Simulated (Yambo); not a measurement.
# GaAs (Imm2) in Yambo: a series of runs

Runs on GaAs. Level: PBEsol. Tasks: optical spectrum.

All numbers are computed with Yambo 5.3.0; they aren't measurements. Logs are shortened: lines on timing, memory, paths and dates and some standing lists are left out, and cuts for length are marked.

## Step 1: Starting point

Symmetry: Imm2, No. 44, orthorhombic system. Conventional cell: a = 4.956 Å, b = 5.263 Å, c = 2.970 Å, α = 90.00°, β = 90.00°, γ = 90.00°. Around As (site symmetry mm2) lie 4 Ga at 2.67 to 2.69 Å and 2 As at 2.97 Å. Ga (site symmetry mm2) has 4 As at 2.67 to 2.69 Å and 2 Ga at 2.97 Å as nearest neighbours.

Measurements of this composition are mostly on another form, of space group No. 216.

## Step 2: Optical spectrum, PBEsol

optics0.in reads:

```
optics
chi
Chimod= "IP"
% BndsRnXd
 1 | 29 |
%
% LongDrXd
 1 | 1 | 1 |
%
% QpntsRXd
 1 | 1 |
%
% EnRngeXd
 0 | 10 | eV
%
% DmRngeXd
 0.05 | 0.05 | eV
%
ETStpsXd= 150
```

scf.in reads:

```
&CONTROL
  calculation = 'scf'
  prefix = 'pwscf'
  outdir = './tmp'
  pseudo_dir = './pseudo'
/
&SYSTEM
  ibrav = 0
  nat = 2
  ntyp = 2
  ecutwfc = 84
  nbnd = 21
  occupations = 'smearing'
  smearing = 'fd'
  degauss = 0.00367493
  force_symmorphic = .true.
/
&ELECTRONS
  conv_thr = 4d-10
  electron_maxstep = 120
  mixing_beta = 0.5
/
ATOMIC_SPECIES
As    74.9216 As.upf
Ga    69.7230 Ga.upf
CELL_PARAMETERS angstrom
  -2.4780500000    2.6317040000    1.4848330000
   2.4780500000   -2.6317040000    1.4848330000
   2.4780500000    2.6317040000   -1.4848330000
ATOMIC_POSITIONS crystal
As     0.9524160000    0.9524160000    0.0000000000
Ga     0.6020630000    0.1020630000    0.5000000000
K_POINTS automatic
10 10 10 0 0 0
```

nscf.in reads:

```
&CONTROL
  calculation = 'nscf'
  prefix = 'pwscf'
  outdir = './tmp'
  pseudo_dir = './pseudo'
/
&SYSTEM
  ibrav = 0
  nat = 2
  ntyp = 2
  ecutwfc = 84
  nbnd = 34
  occupations = 'smearing'
  smearing = 'fd'
  degauss = 0.00367493
  force_symmorphic = .true.
/
&ELECTRONS
  conv_thr = 1d-08
  diago_full_acc = .true.
  diago_thr_init = 1d-06
/
ATOMIC_SPECIES
As    74.9216 As.upf
Ga    69.7230 Ga.upf
CELL_PARAMETERS angstrom
  -2.4780500000    2.6317040000    1.4848330000
   2.4780500000   -2.6317040000    1.4848330000
   2.4780500000    2.6317040000   -1.4848330000
ATOMIC_POSITIONS crystal
As     0.9524160000    0.9524160000    0.0000000000
Ga     0.6020630000    0.1020630000    0.5000000000
K_POINTS automatic
10 10 10 0 0 0
```

Potentials or basis: PseudoDojo 0.4.1 SR PBEsol standard.

Command:

```
$ OMP_NUM_THREADS=1 pw.x -in scf.in > scf.out
$ OMP_NUM_THREADS=1 pw.x -in nscf.in > nscf.out
$ cd tmp/pwscf.save; p2y; mv SAVE ../..; cd ../..
$ OMP_NUM_THREADS=1 yambo
$ OMP_NUM_THREADS=1 yambo -F optics0.in -J optics0 -C optics0_out
```

Yambo's report:

```text
[... sections 02.01 to 02.04 as in the set-up run ...]

  [02.05] Energies & Occupations
  ==============================

  [X] === General ===
  [X] Electronic Temperature                        :  0.258606E-1   300.100    [eV K]
  [X] Bosonic    Temperature                        :  0.258606E-1   300.100    [eV K]
  [X] Finite Temperature mode                       : yes
  [X] El. density                                   :  0.72289E+24 [cm-3]
  [X] Fermi Level                                   :  11.15281 [eV]

  [X] === Gaps and Widths ===
  [X] Conduction Band Min                           :  11.15281 [eV]
  [X] Valence Band Max                              :  11.15281 [eV]
  [X] Filled Bands                                  :  13
  [X] Metallic Bands                                :  14  15
  [X] Empty Bands                                   :   16   34

  [X] === Metallic Characters ===
  [X] N of el / N of met el                         :  28.00000   2.02379
  [X] Average metallic occ.                         :  0.252974

  [WARNING] [X] Metallic system

 [03] Transferred momenta grid and indexing
 ==========================================

 IBZ Q-points                                      :  171
 BZ  Q-points                                      :  1000

 K/Q-points units:
 rlu = crystal or reduced units; cc = cartesian coordinates; iku = interal k-units

 Q [  1]        [rlu]:  0.000000  0.000000  0.000000
 Q [  2]        [rlu]: -0.13860E-18  0.13512E-17  0.10000
 Q [  3]        [rlu]:  0.55234E-16 -0.52809E-16  0.20000
 Q [  4]        [rlu]:  0.13255E-17  0.23122E-17  0.30000
 Q [  5]        [rlu]: -0.55442E-18  0.54047E-17  0.40000
 Q [  6]        [rlu]:  0.52159E-16 -0.58221E-16 -0.50000
[... 42 lines left out ...]
 Q [ 49]        [rlu]:  0.12087E-15 -0.50000      0.20000
 Q [ 50]        [rlu]:  0.37599E-16 -0.50000      0.30000

 Remaining 121 points informations can be written running with -fatlog

 [04] Dipoles
 ============

  [04.01] Setup: observables and procedures
  =========================================

  [WF-Oscillators/G space/Transverse up loader] Normalization (few states)  min/max  :  0.35762E-17   1.0000

  [WR./optics0//ndb.dipoles]------------------------------------------------------
   Brillouin Zone Q/K grids (IBZ/BZ)                :   171  1000   171  1000
   RL vectors                                       :   5267 [WF]
   Fragmentation                                    : yes
   Electronic Temperature                           :  300.1000 [K]
   Bosonic    Temperature                           :  300.1000 [K]
   DIP band range                                   :   1  29
   DIP band range limits                            :  15  14
   DIP e/h energy range                             : -1.000000 -1.000000 [eV]
   RL vectors in the sum                            :   5267
   [r,Vnl] included                                 : yes
   Bands ordered                                    : yes
   Direct v evaluation                              : no
   Approach used                                    : G-space v
   Dipoles computed                                 : R V P [G-space]
   Wavefunctions                                    : Perdew, Burke & Ernzerhof SOL(X)+Perdew, Burke & Ernzerhof SOL(C)

  [WARNING] [r,Vnl^pseudo] included in position and velocity dipoles.

  [WARNING] In case H contains other non local terms, these are neglected

 [05] Optics
 ===========

 [X-CG] R(p) Tot o/o(of R):   31073  216390     100

 [WARNING] The system is a metal but Drude term not included.
```

Run time: 6.2 min. Hardware: 1 thread of Arm Neoverse V1, shared host; peak memory 0.31 GiB.

Results:

```yaml
Band_gap_on_the_k_mesh_mean-field_level: none (metal or under the smearing width)
```

Dielectric function (along the field direction of the input):
| energy (eV) | real part | imaginary part |
| --- | --- | --- |
| 0.27 | 34.53 | 0.58 |
| 0.74 | 49.27 | 13.59 |
| 1.28 | 40.92 | 23.75 |
| 1.74 | 12.18 | 21.71 |
| 2.28 | -4.60 | 38.17 |
| 2.82 | -6.87 | 31.45 |
| 3.29 | -5.97 | 11.39 |
| 3.83 | -6.05 | 7.90 |
| 4.36 | -2.49 | 6.33 |
| 4.83 | -3.76 | 7.79 |
| 5.37 | -3.92 | 4.39 |
| 5.84 | -3.60 | 4.81 |
| 6.38 | -3.93 | 4.63 |
| 6.91 | -3.82 | 2.79 |
| 7.38 | -2.80 | 1.80 |
| 7.92 | -2.32 | 1.30 |
| 8.46 | -1.84 | 1.22 |
| 8.93 | -1.80 | 1.04 |
| 9.46 | -0.97 | 0.84 |
| 10.00 | -0.94 | 0.47 |

Caveat: the intraband (Drude) term of the metal is left out; the ground state has no gap, which makes the many-body step unreliable; spectra need much finer meshes, so this one isn't converged; independent-particle spectra lack excitons.

## Step 3: Optical spectrum, PBEsol

optics1.in reads:

```
optics
chi
Chimod= "HARTREE"
% BndsRnXd
 1 | 29 |
%
NGsBlkXd= 4 Ry
% LongDrXd
 1 | 1 | 1 |
%
% QpntsRXd
 1 | 1 |
%
% EnRngeXd
 0 | 10 | eV
%
% DmRngeXd
 0.3 | 0.3 | eV
%
ETStpsXd= 200
```

scf.in is that of step 2.

nscf.in is that of step 2.

Potentials or basis: PseudoDojo 0.4.1 SR PBEsol standard.

Command:

```
$ OMP_NUM_THREADS=1 pw.x -in scf.in > scf.out
$ OMP_NUM_THREADS=1 pw.x -in nscf.in > nscf.out
$ cd tmp/pwscf.save; p2y; mv SAVE ../..; cd ../..
$ OMP_NUM_THREADS=1 yambo
$ OMP_NUM_THREADS=1 yambo -F optics1.in -J optics1 -C optics1_out
```

Yambo's report:

```text
[... sections 02.01 to 02.04 as in the set-up run ...]

  [02.05] Energies & Occupations
  ==============================

  [X] === General ===
  [X] Electronic Temperature                        :  0.258606E-1   300.100    [eV K]
  [X] Bosonic    Temperature                        :  0.258606E-1   300.100    [eV K]
  [X] Finite Temperature mode                       : yes
  [X] El. density                                   :  0.72289E+24 [cm-3]
  [X] Fermi Level                                   :  11.15281 [eV]

  [X] === Gaps and Widths ===
  [X] Conduction Band Min                           :  11.15281 [eV]
  [X] Valence Band Max                              :  11.15281 [eV]
  [X] Filled Bands                                  :  13
  [X] Metallic Bands                                :  14  15
  [X] Empty Bands                                   :   16   34

  [X] === Metallic Characters ===
  [X] N of el / N of met el                         :  28.00000   2.02379
  [X] Average metallic occ.                         :  0.252974

  [WARNING] [X] Metallic system

 [03] Transferred momenta grid and indexing
 ==========================================

 IBZ Q-points                                      :  171
 BZ  Q-points                                      :  1000

 K/Q-points units:
 rlu = crystal or reduced units; cc = cartesian coordinates; iku = interal k-units

 Q [  1]        [rlu]:  0.000000  0.000000  0.000000
 Q [  2]        [rlu]: -0.13860E-18  0.13512E-17  0.10000
 Q [  3]        [rlu]:  0.55234E-16 -0.52809E-16  0.20000
 Q [  4]        [rlu]:  0.13255E-17  0.23122E-17  0.30000
 Q [  5]        [rlu]: -0.55442E-18  0.54047E-17  0.40000
 Q [  6]        [rlu]:  0.52159E-16 -0.58221E-16 -0.50000
[... 42 lines left out ...]
 Q [ 49]        [rlu]:  0.12087E-15 -0.50000      0.20000
 Q [ 50]        [rlu]:  0.37599E-16 -0.50000      0.30000

 Remaining 121 points informations can be written running with -fatlog

 [04] Dipoles
 ============

  [04.01] Setup: observables and procedures
  =========================================

  [WF-Oscillators/G space/Transverse up loader] Normalization (few states)  min/max  :  0.35762E-17   1.0000

  [WR./optics1//ndb.dipoles]------------------------------------------------------
   Brillouin Zone Q/K grids (IBZ/BZ)                :   171  1000   171  1000
   RL vectors                                       :   5267 [WF]
   Fragmentation                                    : yes
   Electronic Temperature                           :  300.1000 [K]
   Bosonic    Temperature                           :  300.1000 [K]
   DIP band range                                   :   1  29
   DIP band range limits                            :  15  14
   DIP e/h energy range                             : -1.000000 -1.000000 [eV]
   RL vectors in the sum                            :   5267
   [r,Vnl] included                                 : yes
   Bands ordered                                    : yes
   Direct v evaluation                              : no
   Approach used                                    : G-space v
   Dipoles computed                                 : R V P [G-space]
   Wavefunctions                                    : Perdew, Burke & Ernzerhof SOL(X)+Perdew, Burke & Ernzerhof SOL(C)

  [WARNING] [r,Vnl^pseudo] included in position and velocity dipoles.

  [WARNING] In case H contains other non local terms, these are neglected

 [05] Optics
 ===========

 [X-CG] R(p) Tot o/o(of R):   31073  216390     100

 [WARNING] The system is a metal but Drude term not included.
```

Run time: 6.8 min. Hardware: 1 thread of Arm Neoverse V1, shared host; peak memory 1.5 GiB.

Results:

- Band gap on the k mesh, mean-field level: none (metal or under the smearing width)

Dielectric function (along the field direction of the input):
```tsv
energy (eV)	real part	imaginary part
0.25	31.03	2.35
0.45	32.19	5.11
0.70	33.17	11.02
0.95	29.79	17.63
1.21	26.43	21.24
1.46	21.12	25.97
1.71	15.02	26.68
1.96	10.82	27.83
2.21	3.88	28.19
2.46	-2.03	23.72
2.71	-3.31	19.81
2.96	-5.36	17.22
3.22	-6.14	13.67
3.47	-5.99	11.26
3.72	-5.51	8.99
3.97	-4.60	7.58
4.22	-3.77	6.78
4.47	-3.33	6.50
4.72	-3.26	6.05
4.97	-3.23	5.50
5.23	-2.99	4.97
5.48	-2.77	4.61
5.73	-2.63	4.34
5.98	-2.54	4.09
6.23	-2.57	3.90
6.48	-2.67	3.54
6.73	-2.62	3.17
6.98	-2.59	2.79
7.24	-2.44	2.43
7.49	-2.28	2.17
7.74	-2.21	1.91
7.99	-2.02	1.59
8.24	-1.76	1.39
8.49	-1.57	1.30
8.74	-1.46	1.20
8.99	-1.36	1.06
9.25	-1.19	0.92
9.50	-1.03	0.87
9.75	-0.95	0.81
10.00	-0.83	0.71
```

Caveat: the intraband (Drude) term of the metal is left out; the ground state has no gap, which makes the many-body step unreliable; spectra need much finer meshes, so this one isn't converged; these spectra lack excitons.
